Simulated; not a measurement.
The system is TiAs.

```
As Ti
1.0
     3.68019    0.00000    0.00000
    -1.84009    3.18714    0.00000
     0.00000    0.00000    6.02367
As Ti
2 2
Direct
  0.33333 0.66667 0.25000
  0.66667 0.33333 0.75000
  0.00000 0.00000 0.00000
  0.00000 0.00000 0.50000
```

The cell is a database's computed one.

Base run:

- Program: an electronic-structure code
- Functional: r2SCAN
- Potentials or basis: built-in PAW
- Cutoff: 500 eV (not typed: the program's choice for these potentials)
- k mesh: 8 × 8 × 5
- Occupations: fermi-dirac, width 0.05 eV
- Spin: no spin polarisation
- Hubbard terms: Ti d U = 8 eV

Its results: band gap on the k mesh none (metal or under the smearing width); pressure 15.4 GPa.

Q: The run is repeated on the same cell with these changes: hubbard terms from Ti d U = 8 eV to Ti d U = 4 eV. What comes out?

A: Band gap on the k mesh none (metal or under the smearing width); pressure 5.8 GPa.

Caveats: U without spin polarisation on a metal has little footing; the PAW data sets come from PBE, with cores solved anew for the run's functional, which leaves a small shift of forces and pressure; the U is typed as a test and isn't derived for this compound; the density of states is complete only up to the lowest level of the last band computed.

Cost: of two timed runs behind this (inputs of 4 atoms), the shorter needed 6.8 s of wall time and the longer 7 s, on 2 threads of Intel Xeon 6975P-C (Granite Rapids). Launch command: `dft run input.yaml --threads 2 --pin off --max-ram 5632MiB --backend cpu --events-out ev --progress --plain --runs-dir out`. The hosts were shared, and the program was a development build.
